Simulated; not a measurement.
# CuPd under changes of volume

One of the cells (13.408 Å³/atom); the others are scaled copies at fixed shape and fractional positions:

```
Pd Cu
1.0
     1.35458    0.78207    4.21895
    -1.35458    0.78207    4.21895
     0.00000   -1.56413    4.21895
Pd Cu
1 1
Direct
  0.50000 0.50000 0.50000
  0.00000 0.00000 0.00000
```

The cell comes from a database or a generator and needn't be the stable form of this composition.

| Quantity | Value |
| --- | --- |
| Program | unnamed code |
| Functional | HSE06 |
| Potentials or basis | built-in PAW |
| Cutoff | 420 eV (not typed: the program's choice for these potentials) |
| k mesh | 8 × 8 × 8 |
| Occupations | fermi-dirac, width 0.05 eV |
| Spin | no spin polarisation |

| volume (Å³/atom) | energy over the lowest point (meV/atom) | pressure (GPa) |
| --- | --- | --- |
| 12.604 | 44.10 | 14.8 |
| 12.872 | 23.19 | 10.3 |
| 13.140 | ? | ? |
| 13.408 | 1.94 | 2.7 |
| 13.676 | 0.00 | -0.4 |
| 13.945 | 2.96 | -3.1 |
| 14.213 | 10.22 | -5.5 |

Task: What does the run at 13.140 Å³/atom give?

Result: Energy over the lowest point 9.43 meV/atom; pressure 6.3 GPa.

Worked out: A Birch-Murnaghan fit of order 3 (a polynomial in V^(-2/3)) to the other rows has its minimum at 13.64 Å³/atom with B0 = V·E''(V) = 151 GPa and B' = 5.5 at fixed shape and positions, which overstates the stiffness. It gives 9.42 meV/atom at 13.140 Å³/atom, against the run's 9.43, and -dE/dV = 6.3 GPa, against 6.3.

Energies are extrapolated to zero smearing.

Caveats: the PAW data sets come from PBE, with cores solved anew for the run's functional, which leaves a small shift of forces and pressure; the thresholds are loose for stress.

Cost: 7 timed runs behind this (HSE06 single point; inputs of 2 atoms) needed 28 to 45 s of wall time each (median 32 s), on one NVIDIA H100 GPU, with 2 threads of AMD EPYC 7R13 (Zen 3). The hosts were shared with other jobs. The program was a development build.
